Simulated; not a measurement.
# AlAs (F-43m): notebook

One crystal, AlAs, is run at these levels: PBE+D3(BJ), PBE+D4, RPBE+D4, revPBE+D3(BJ), revPBE+D4; tasks: relaxation of cell and atoms.

All numbers are computed with an electronic-structure code; they aren't measurements. Logs are shortened: lines on timing, memory, paths and dates and some standing lists are left out, and cuts for length are marked.

## (1) The crystal as given

Symmetry: F-43m, No. 216, cubic system. Conventional cell: a = 5.661 Å, b = 5.661 Å, c = 5.661 Å, α = 90.00°, β = 90.00°, γ = 90.00°. Around As (site symmetry -43m) lie 4 Al at 2.45 Å. Al (site symmetry -43m) has 4 As at 2.45 Å as nearest neighbours.

## (2) Relaxation of cell and atoms, PBE+D3(BJ)

The input, input.yaml:

```yaml
crystal:
  lattice:
    - [0.0, 2.8304, 2.8304]
    - [2.8304, 0.0, 2.8304]
    - [2.8304, 2.8304, 0.0]
  atoms:
    - { symbol: As, position: [0.75, 0.75, 0.75] }
    - { symbol: Al, position: [0.0, 0.0, 0.0] }
hamiltonian:
  xc: pbe
  pseudopotentials: { kind: paw }
  dispersion: d3bj
kpoints:
  mp_grid: { grid: [8, 8, 8] }
scf:
  occupations: { method: fermi_dirac, width: 0.05 }
output:
  forces: true
  stress: true
relax:
  f_tol: 0.01
  max_steps: 40
  cell: { stress_tol: 0.05 }
```

Potentials or basis: built-in PAW.

On the command line:

```console
$ dft run input.yaml --threads 2 --pin off --max-ram 5632MiB --backend cpu --events-out ev --progress --plain --runs-dir out
```

Output:

```text
Warning: RAYON_NUM_THREADS=2 ignored (pool sized by the plan → 2); use --threads N
Engine: dft, x86_64-unknown-linux-gnu
Pseudopotentials: kind: paw
Pseudopotential: As, paw, valence charge 15, recommended cutoff 420 eV (normal), As.paw
Pseudopotential: Al, paw, valence charge 3, recommended cutoff 420 eV (normal), Al.paw
Functional definition: PBE
  parameter kappa = 0.804
  parameter beta = 0.06672455060314922
  exchange = pbe_x(kappa = kappa, mu = beta*pi^2/3)
  correlation = pbe_c(beta = beta)
Crystal: 2 atoms, lattice volume = 45.350 Å³
Basis set: ecut = 420 eV, 893 PW (Γ), exchange–correlation on 54×54×54 points (8 copies of the dense FFT grid, shifted against one another)
Bands: 13, of which v1, the nominal top of the filled ones, is band 9 counted from 1 (8 counted from 0)
Symmetry: 24 space group operations
Space group: F-43m (ITA 216), of the structure as read, at distance tolerance 3.6e-5 Å
k-points: 29 of 512 (time reversal used)
Non-local potential: As, projectors of the file, l = 0: 2, l = 1: 2, l = 2: 3, l = 3: 1
Non-local potential: Al, projectors of the file, l = 0: 2, l = 1: 2, l = 2: 1
PAW form: soft (Blöchl's): semilocal exchange-correlation on the pseudo side does not see the compensation charge
PAW one-centre angular grid: As, 590 points (default); XC on 64 Gauss nodes
PAW one-centre angular grid: Al, 110 points (default); XC on 64 Gauss nodes
Initial density: superposition of atomic densities (neutral atoms: chi_scale 0, normalization atom), corrected by the library's trained network
Initial wavefunctions: pseudopotential atomic-orbital guess
Functional: x = pbe(κ = 0.804, μ = 0.2195149727645171), c = pbe(β = 0.06672455060314922)
SCF iter   1: F=—  HF=-5395.236911 eV  |F-HF|=—  |Δ(HF+E_count)|=         —  Δρ=1.65e-3  dr2=2.27e-3  ethr=1.77e-3  ⟨swp⟩=5.4  Hψ=2257  notcnv=0
preconditioner: auto → none  [insulator: Δε(μ)=1.420 eV  Ē_g=9.908 eV  σ=0.050 eV  W_gap=1.00  n_scr=14 (ndim 8)  ℏωp=15.6 eV  f_vac=0.006  D(μ)=0.00/eV (n_scr^D=0)  ε∞_Penn≈3.5]
SCF iter   2: F=—  HF=-5395.236083 eV  |F-HF|=—  |Δ(HF+E_count)|=   8.28e-4  Δρ=4.95e-4  dr2=1.06e-4  ethr=1.26e-5  ⟨swp⟩=1.9  Hψ=677  notcnv=0
SCF iter   3: F=—  HF=-5395.236124 eV  |F-HF|=—  |Δ(HF+E_count)|=   4.10e-5  Δρ=2.02e-4  dr2=1.29e-5  ethr=5.87e-7  ⟨swp⟩=1.8  Hψ=437  notcnv=0
SCF iter   4: F=—  HF=-5395.236094 eV  |F-HF|=—  |Δ(HF+E_count)|=   3.04e-5  Δρ=2.25e-5  dr2=1.14e-7  ethr=7.15e-8  ⟨swp⟩=2.0  Hψ=491  notcnv=0
iter 5 did not close the SCF: its close was put off for the readings that it lacked (scf_convergence_deferred on its scf_iter line)
SCF iter   5: F=-5395.236094 eV  HF=-5395.236094 eV  |F-HF|=1.27e-9  |Δ(HF+E_count)|=   1.82e-7  Δρ=1.67e-6  dr2=1.08e-9  ethr=6.35e-10  ⟨swp⟩=2.0  Hψ=493  notcnv=0
SCF iter   6: F=-5395.236094 eV  HF=-5395.236094 eV  |F-HF|=4.58e-10  |Δ(HF+E_count)|=  3.28e-10  Δρ=6.07e-7  dr2=1.72e-10  ethr=5.99e-12  ⟨swp⟩=1.0  Hψ=1131  notcnv=0
SCF 1 converged in 6 iterations: F = -5395.236094 eV  dr2 = 1.72e-10
relax step   1: F+E_penalty+E_count = -5395.23609420 eV  Δ(F+E_penalty+E_count) = +0.000e0 eV  max|allowed force component| = 1.070e-16 eV/Å  Δτ_max = 0.0000 Å  P = +0.152 GPa  Ω = 45.350 Å³  (6 SCF iters, dr2 threshold 1.00e-7 eV, accepted)
Crystal: 2 atoms, lattice volume = 45.431 Å³
Initial density: handed on by an earlier stage of this run
Initial wavefunctions: those handed on with the density
iter 1 solved again at ethr=2.44e-8 eV; its pass at ethr=3.10e-3 eV (dr2=4.40e-6 eV) is discarded
SCF iter   1: F=—  HF=-5395.236166 eV  |F-HF|=—  |Δ(HF+E_count)|=         —  Δρ=7.65e-5  dr2=4.16e-6  ethr=2.44e-8  ⟨swp⟩=2.3  Hψ=2454  notcnv=0
preconditioner: auto → none  [insulator: Δε(μ)=1.447 eV  Ē_g=9.911 eV  σ=0.050 eV  W_gap=1.00  n_scr=14 (ndim 8)  ℏωp=15.6 eV  f_vac=0.005  D(μ)=0.00/eV (n_scr^D=0)  ε∞_Penn≈3.5]
SCF iter   2: F=—  HF=-5395.236123 eV  |F-HF|=—  |Δ(HF+E_count)|=   4.37e-5  Δρ=3.39e-5  dr2=5.75e-7  ethr=2.31e-8  ⟨swp⟩=2.1  Hψ=472  notcnv=0
SCF iter   3: F=—  HF=-5395.236123 eV  |F-HF|=—  |Δ(HF+E_count)|=   1.44e-8  Δρ=8.62e-6  dr2=5.86e-8  ethr=3.20e-9  ⟨swp⟩=2.2  Hψ=630  notcnv=0
SCF iter   4: F=-5395.236123 eV  HF=-5395.236123 eV  |F-HF|=1.66e-9  |Δ(HF+E_count)|=   1.56e-8  Δρ=2.69e-6  dr2=2.04e-9  ethr=3.20e-10  ⟨swp⟩=4.0  Hψ=1131  notcnv=0
SCF 2 converged in 4 iterations: F = -5395.236123 eV  dr2 = 2.04e-9
relax step   2: F+E_penalty+E_count = -5395.23612275 eV  Δ(F+E_penalty+E_count) = -2.855e-5 eV  max|allowed force component| = 3.787e-17 eV/Å  Δτ_max = 0.0000 Å  P = +0.019 GPa  Ω = 45.431 Å³  energy of the carried Pulay correction = -1.494e-5 eV  (4 SCF iters, dr2 threshold 5.75e-8 eV, accepted)
Initial wavefunctions: pseudopotential atomic-orbital guess (no wavefunctions were taken with the density)
iter 1 solved again at ethr=1.39e-7 eV; its pass at ethr=3.10e-3 eV (dr2=2.51e-5 eV) is discarded
SCF iter   1: F=—  HF=-5395.236183 eV  |F-HF|=—  |Δ(HF+E_count)|=         —  Δρ=3.23e-6  dr2=2.91e-9  ethr=1.39e-7  ⟨swp⟩=2.6  Hψ=3163  notcnv=0
eigensolver tolerance schedule: the retry pair's looser diagonalisation over-reported the residual by 8626.36 of it (diagonalisation noise at 0.63 of the residual, at the tolerance the schedule requests for it); recorded, not acted on — ethr = c·dr2/N_el stays at c = 1.0e-1
preconditioner: auto → none  [insulator: Δε(μ)=1.448 eV  Ē_g=9.911 eV  σ=0.050 eV  W_gap=1.00  n_scr=14 (ndim 8)  ℏωp=15.6 eV  f_vac=0.005  D(μ)=0.00/eV (n_scr^D=0)  ε∞_Penn≈3.5]
SCF iter   2: F=—  HF=-5395.236140 eV  |F-HF|=—  |Δ(HF+E_count)|=   4.28e-5  Δρ=1.72e-6  dr2=8.35e-10  ethr=1.61e-11  ⟨swp⟩=2.9  Hψ=692  notcnv=0
SCF iter   3: F=—  HF=-5395.236140 eV  |F-HF|=—  |Δ(HF+E_count)|=  9.06e-10  Δρ=6.54e-7  dr2=1.43e-10  ethr=4.64e-12  ⟨swp⟩=2.1  Hψ=449  notcnv=0
SCF iter   4: F=-5395.236140 eV  HF=-5395.236140 eV  |F-HF|=1.55e-11  |Δ(HF+E_count)|=  2.30e-10  Δρ=1.38e-7  dr2=1.22e-11  ethr=1.00e-12  ⟨swp⟩=4.0  Hψ=1571  notcnv=0
SCF 3 converged in 4 iterations: F = -5395.236140 eV  dr2 = 1.22e-11
relax step   3: F+E_penalty+E_count = -5395.23614005 eV  Δ(F+E_penalty+E_count) = -1.731e-5 eV  max|allowed force component| = 3.813e-17 eV/Å  Δτ_max = 0.0000 Å  P = +0.019 GPa  Ω = 45.431 Å³  stress off target by 1.93e-2 GPa  SCF on the basis re-selected at this cell (its energy is not comparable with the rows above)  (4 SCF iters)
basis re-selected at this cell: Δ(F+E_penalty+E_count) = -1.731e-5 eV, ΔP = +0.001 GPa vs the last step (what re-selecting the basis moved, of the pressure what is left beyond the Pulay correction that the steps carried, after the strain that the cell walked since its last selection, with what the two solves' SCF thresholds leave and, on support functions, any second-order correction that the steps lacked; it is no measure of the basis error at this ecutwfc). This SCF's stress stands 1.93e-2 GPa from its target on what of the cell is left free (relax.cell.stress_tol is 5.00e-2 GPa) and its largest allowed force component is 3.81e-17 eV/Å (relax.f_tol is 1.00e-2 eV/Å): within both
SCF converged after 4 iterations
Free energy (F): -5395.236140 eV
Harris-Foulkes:  -5395.236140 eV  (|F-HF|=1.55e-11)
Internal energy: -5395.236140 eV  (E = F + TS)
E sigma→0 (E₀):  -5395.236140 eV
Entropy (-TS):   -0.000000 eV (-0.000 meV/atom)
Fermi energy:    7.079085 eV
--- Per-component energies (eV) ---
  E_band       = -266.632533
  E_kinetic    = 126.760679
  E_local      = -2114.990561  (includes V_loc(G=0)·N_el)
  E_nonlocal   = -659.944602
  E_hartree    = 1131.193734
  E_xc         = -119.089819
  E_vxc        = -108.428227  (∫ρ·V_xc dr)
  E_paw        = -2303.070632  (= ΣΔE_a)
  E_vpaw       = 227.582875  (= ΣTr[D̂ρ^β])
  E_aug_tail   = 0.000006  (compensation charges beyond the density's cutoff)
  E_ewald      = -1455.461677
  E_disp       = -0.633268  (pairwise vdW)
  E_smearing   = -0.000000  (= −TS)
  E_closure    = 0.000000  (closes the sum)
  Σ components = -5395.236140   (vs F -5395.236140, Δ=0.00e0)
--- Forces (eV/Å), atoms counted from 1 ---
  atom   1  As     0.00000000     0.00000000    -0.00000000
  atom   2  Al    -0.00000000     0.00000000     0.00000000
  max |Σ_I F_I| component: 7.18e-17 eV/Å
--- Stress (GPa, compression-positive) ---
        0.019318       0.000000       0.000000
       -0.000000       0.019318       0.000000
        0.000000       0.000000       0.019318
  P = ⅓ Tr σ = 0.0193 GPa (0.193 kbar)
--- Relaxed structure (2 steps of the walk, 2 accepted, 1 SCFs on fresh bases) ---
  F+E_penalty+E_count = -5395.23614005 eV   max|allowed force component| = 3.813e-17 eV/Å   (the final SCF, on the basis selected at the relaxed cell)
  cell:  # Å, volume = 45.4314 Å³
    - [1.7833802115134566e-34, 2.832100389086987, 2.832100389086987]
    - [2.832100389086987, 2.7515008977636187e-33, 2.832100389086987]
    - [2.832100389086987, 2.832100389086987, 2.7260240375991407e-33]
  atoms:
    - { symbol: As, position: [0.75, 0.75, 0.75] }
    - { symbol: Al, position: [5.092701359356705e-34, -4.546928214373454e-34, -5.432923579606005e-34] }
```

Wall time 14 s (2 threads of Intel Xeon at 2.50GHz (Skylake/Cascade Lake), shared host); peak memory 0.34 GiB.

Results:

```
Free energy                            : -5395.2361 eV
Relaxed volume                         : 22.72 Å³/atom
Relaxed cell                           : a = 4.005 Å, b = 4.005 Å, c = 4.005 Å, α = 60.00°, β = 60.00°, γ = 60.00°
Space group after relaxing (to 0.05 Å) : F-43m (No. 216)
Energy gained by relaxing              : 0.0 meV/atom
Ionic steps                            : 3
Pressure after relaxing                : 0.0 GPa
Band gap on the k mesh                 : 1.45 eV
```

Final structure:
```yaml
crystal:
  lattice:
    - [0.00000, 2.83210, 2.83210]
    - [2.83210, 0.00000, 2.83210]
    - [2.83210, 2.83210, 0.00000]
  atoms:
    - { symbol: As, position: [0.75000, 0.75000, 0.75000] }
    - { symbol: Al, position: [0.00000, 0.00000, 0.00000] }
```

Caveat: the plane-wave basis is chosen anew once the cell has moved, so the energies of steps on either side of that aren't comparable.

(Continued in part 2 of 2.)
